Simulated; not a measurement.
Runs of the program on ScGa3. The structure is cubic, space group Pm-3m (No. 221). The conventional cell has a = 4.095 Å, b = 4.095 Å, c = 4.095 Å, α = 90.00°, β = 90.00°, γ = 90.00°. Around Ga (site symmetry 4/mmm) lie 8 Ga at 2.90 Å and 4 Sc at 2.90 Å. Sc (site symmetry m-3m) is surrounded by 12 Ga at 2.90 Å.

```csv
task,level,k mesh,cutoff (eV),smearing,atoms under strain,mesh quality,gap on the mesh (eV),pressure (GPa)
single point,r2SCAN0,4 × 4 × 4,500,fermi-dirac 0.05 eV,-,coarse,none,(b)
single point,PBE,7 × 7 × 7,420,gaussian 0.05 eV,-,not flagged,none,1.3
elastic constants,PBEsol,5 × 5 × 5,420,fermi-dirac 0.05 eV,clamped,not flagged,none,-3.1
single point,PBE0,4 × 4 × 4,420,fermi-dirac 0.05 eV,-,coarse,none,(a)
single point,r2SCANh,4 × 4 × 4,500,fermi-dirac 0.05 eV,-,coarse,none,0.1
```

Alike in all rows: potentials or basis built-in PAW; no spin polarisation; cell as given.

Question: Estimate the missing entries.

Answer: (a) 1.2; (b) -0.1.

Caveats: some runs use coarse meshes; the PAW data sets come from PBE, with cores solved anew for the run's functional, which leaves a small shift of forces and pressure (some runs); the thresholds are loose for stress (some runs); the cell is more than 3 GPa from zero pressure, which shifts response properties (some runs); elastic constants of metals need much finer meshes, so these are rough (some runs).

A k mesh can miss the band edges, and the runs leave out spin-orbit coupling on Ga.

A gap of «none» marks a metal or a gap under the smearing width.

Wall-clock times with 4 atoms in the input: PBE single point, 0.96 s; PBEsol elastic-constant run, 4.4 s; PBE0 single point, 25 s; r2SCAN0 single point, 28 s; r2SCANh single point, 29 s. They ran on 2 threads of various Intel Xeon processors. The times give a sense of scale, and aren't a controlled comparison. The hosts were shared, and the program was a development build.
